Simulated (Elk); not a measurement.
## Ti: single point with PBE

Ti:

```
Ti
1.0
    -1.64100    1.64100    1.64100
     1.64100   -1.64100    1.64100
     1.64100    1.64100   -1.64100
Ti
1
Direct
  0.00000 0.00000 0.00000
```

This isn't the form of Ti at room conditions, which is hcp.

- Program: Elk 11.2.3 (patched build)
- Task: single point
- Functional: PBE
- Potentials or basis: APW+lo converged
- rgkmax: 10
- k mesh: 11 × 11 × 11
- Occupations: fermi-dirac, width 0.05 eV
- Spin: no spin polarisation

| Quantity | Value |
| --- | --- |
| Band gap on the k mesh | none (metal or under the smearing width) |
| Density of states at the Fermi level | 2.92 states/eV per cell |

Levels at points of the mesh, in eV from the Fermi level:
| k point | band 4 | band 5 | band 6 | band 7 | band 8 | band 9 |
| --- | --- | --- | --- | --- | --- | --- |
| (0.00, 0.00, 0.00) | -32.41 | -5.89 | 0.99 | 0.99 | 0.99 | 2.71 |

Wall time 10 s on 4 threads of Arm Neoverse V1 (shared host), peak memory 0.1 GiB.
